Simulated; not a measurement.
## Gradients around a point defect in TiO2 with Sn replacing Ti

Defect: Sn replacing Ti, neutral cell, 36 atoms; a supercell of TiO2 (rutile type, P4_2/mnm) built from a COD entry, with all atoms left at the host's positions.

Space group Pmmm (No. 47); a = 6.4944, b = 6.4944, c = 8.8722 Å.

| site | Wyckoff | site symmetry | x | y | z |
| --- | --- | --- | --- | --- | --- |
| Sn | 1a | mmm | 0.0000 | 0.0000 | 0.0000 |
| Ti2 | 2q | mm2 | 0.0000 | 0.0000 | 0.3333 |
| Ti4 | 1f | mmm | 0.5000 | 0.5000 | 0.0000 |
| Ti5 | 2t | mm2 | 0.5000 | 0.5000 | 0.3333 |
| Ti7 | 2s | mm2 | 0.5000 | 0.0000 | 0.1667 |
| Ti8 | 1d | mmm | 0.5000 | 0.0000 | 0.5000 |
| Ti10 | 2r | mm2 | 0.0000 | 0.5000 | 0.1667 |
| Ti11 | 1g | mmm | 0.0000 | 0.5000 | 0.5000 |
| O13 | 2i | 2mm | 0.3050 | 0.0000 | 0.0000 |
| O14 | 4w | .m. | 0.3050 | 0.0000 | 0.3333 |
| O16 | 2k | 2mm | 0.8050 | 0.5000 | 0.0000 |
| O17 | 4x | .m. | 0.8050 | 0.5000 | 0.3333 |
| O19 | 4v | m.. | 0.5000 | 0.3050 | 0.1667 |
| O20 | 2p | m2m | 0.5000 | 0.3050 | 0.5000 |
| O22 | 4u | m.. | 0.0000 | 0.8050 | 0.1667 |
| O23 | 2n | m2m | 0.0000 | 0.8050 | 0.5000 |

One atom of each set is listed.

All values are calculated (DFT, PBE, plane waves and PAW, scalar-relativistic, 420 eV cutoff, Γ-centred 3×3×2 k-points, Fermi–Dirac smearing 0.01 eV), not measured.

Conventions: |V_zz| ≥ |V_yy| ≥ |V_xx|, η = (V_xx − V_yy)/V_zz, C_Q = eQV_zz/h.

Moments used: Q(17O) = -25.58 mb; Q(47Ti) = 302.0 mb. A dash for C_Q marks nuclei without such a moment.

The last gradient column comes from a run on the pure host: its own cell of 6 atoms at the same lattice, PBE, 7×7×11 k-points, atoms as given. Small differences can come from the two k-meshes. Its pressure is 5 GPa.

**Question.** List the sites by distance from the defect with their parameters.

**Answer.** The run is not spin-polarised.

```json
{"site": "Sn", "atoms alike": "1", "distance (Å)": "0.00", "to the next image (Å)": "6.49", "V_zz (10²¹ V/m²)": "-5.65", "η": "0.85", "C_Q (MHz)": "–", "V_zz (η) in the pure host": "Ti -2.27 (0.29)"}
{"site": "O22", "atoms alike": "4", "distance (Å)": "1.95", "to the next image (Å)": "5.43", "V_zz (10²¹ V/m²)": "-4.09", "η": "0.82", "C_Q (MHz)": "2.53", "V_zz (η) in the pure host": "2.37 (0.95)"}
{"site": "O13", "atoms alike": "2", "distance (Å)": "1.98", "to the next image (Å)": "4.51", "V_zz (10²¹ V/m²)": "4.82", "η": "0.71", "C_Q (MHz)": "-2.98", "V_zz (η) in the pure host": "2.37 (0.95)"}
{"site": "Ti2", "atoms alike": "2", "distance (Å)": "2.96", "to the next image (Å)": "5.91", "V_zz (10²¹ V/m²)": "-2.71", "η": "0.05", "C_Q (MHz)": "-19.8", "V_zz (η) in the pure host": "-2.27 (0.29)"}
{"site": "O16", "atoms alike": "2", "distance (Å)": "3.49", "to the next image (Å)": "3.49", "V_zz (10²¹ V/m²)": "2.31", "η": "0.80", "C_Q (MHz)": "-1.43", "V_zz (η) in the pure host": "2.37 (0.95)"}
{"site": "O14", "atoms alike": "4", "distance (Å)": "3.56", "to the next image (Å)": "5.40", "V_zz (10²¹ V/m²)": "-2.39", "η": "0.97", "C_Q (MHz)": "1.48", "V_zz (η) in the pure host": "2.37 (0.95)"}
{"site": "Ti8", "atoms alike": "1", "distance (Å)": "5.50", "to the next image (Å)": "5.50", "V_zz (10²¹ V/m²)": "-2.22", "η": "0.23", "C_Q (MHz)": "-16.2", "V_zz (η) in the pure host": "-2.27 (0.29)"}
{"site": "O20", "atoms alike": "2", "distance (Å)": "5.84", "to the next image (Å)": "5.84", "V_zz (10²¹ V/m²)": "2.37", "η": "0.96", "C_Q (MHz)": "-1.47", "V_zz (η) in the pure host": "2.37 (0.95)"}
```

The nearest sites are listed, then the nearest (where missing) and the farthest of each element: 8 of 16 sites, with |V_zz| up to 2.46 on the others.

Against the pure host, among the host's own atoms, the gradient tensor moves most on O22 at 1.95 Å, by 2.83 along its most changed direction (V_zz from 2.37 to -4.09, now along another axis); on O20, the farthest listed (5.84 Å), it moves by 0.02. On O22 and O14 the largest value lies along another axis than in the host, so the two V_zz can't be compared directly.

The impurity has 6 O at 1.95–1.98 Å. Its isomer shift, from the density at the nucleus and a line fitted to measured compounds (rms miss 0.12 mm/s), is -0.19 mm/s against SnO₂, with ΔE_Q = 0.52 mm/s.

The defect repeats with the cell of 36 atoms, so it feels its images. O16, Ti8 and O20 lie about as near to a second image as to the first, so V_zz and η there (zeros too) aren't those beside a lone defect. Without spin–orbit coupling (the program notes it for Sn) the gradients can shift by some per cent, and by up to a factor of two, as the program warns. The cell keeps the host's lattice, and with the defect in it the PBE pressure is 10 GPa. The neighbours have not yet relaxed around the defect (largest force 2.5 eV/Å), and relaxing can change the values around it severalfold. Where η is near 1 the sign of V_zz means little.

Of two timed runs behind this (inputs of 6 to 36 atoms), the shorter took 8.5 s of wall time and the longer 82 s, on one thread of Arm Neoverse V1 or Arm Neoverse V2. Launch command: `dft run input.yaml --threads 1 --pin off --max-ram 3072MiB --backend cpu --events-out ev --progress --plain --runs-dir out`. The machines were shared, and the program was a development build.
